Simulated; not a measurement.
BaSn5:

```
Ba Sn
1.0
     5.38735    0.00000    0.00000
    -2.69367    4.66558    0.00000
     0.00000    0.00000    7.31306
Ba Sn
1 5
Direct
  0.00000 0.00000 0.50000
  0.33333 0.66667 0.79599
  0.33333 0.66667 0.20401
  0.66667 0.33333 0.20401
  0.00000 0.00000 0.00000
  0.66667 0.33333 0.79599
```

The cell is a database's computed one.

```yaml
Program: an electronic-structure code
Task: relaxation of cell and atoms
Functional: PBEsol
Potentials_or_basis: built-in PAW
Cutoff: "420 eV (not typed: the program's choice for these potentials)"
k_mesh: 6 × 6 × 4
Occupations: fermi-dirac, width 0.05 eV
Spin: no spin polarisation
```

At the start: volume 30.64 Å³/atom.

Question: How do energy, volume and symmetry change on relaxing?

Answer: It ends after 5 steps and the volume is 29.11 Å³/atom (-5.0 %); space group P6/mmm (No. 191, to 0.05 Å).

The path:
```
step  energy change (eV)  largest force (eV/Å)  volume (Å³)
   1              0.0000                0.0861       183.81
   2             -0.0718                0.1105       174.53
   3             -0.0748                0.0204       174.56
   4             -0.0750                0.0017       174.63
   5             -0.0738                0.0013       174.63
```

Final structure:
```
CELL_PARAMETERS angstrom
5.35727 0.00000 0.00000
-2.67863 4.63953 0.00000
0.00000 0.00000 7.02598
ATOMIC_POSITIONS crystal
Ba 0.00000 0.00000 0.50000
Sn 0.33333 0.66667 0.79151
Sn 0.33333 0.66667 0.20849
Sn 0.66667 0.33333 0.20849
Sn 0.00000 0.00000 0.00000
Sn 0.66667 0.33333 0.79151
```

Caveat: the plane-wave basis is chosen anew once the cell has moved, so the energies of steps on either side of that aren't comparable; the PAW data sets come from PBE, with cores solved anew for the run's functional, which leaves a small shift of forces and pressure.

The PBEsol cell relaxation behind this (6 atoms in its input) took 34 s of wall time on 2 threads of Arm Neoverse V2, with a peak memory of 0.56 GiB. The command was `dft run input.yaml --threads 2 --pin off --max-ram 5632MiB --backend cpu --events-out ev --progress --plain --runs-dir out`. The host was shared with other jobs. The program was a development build.
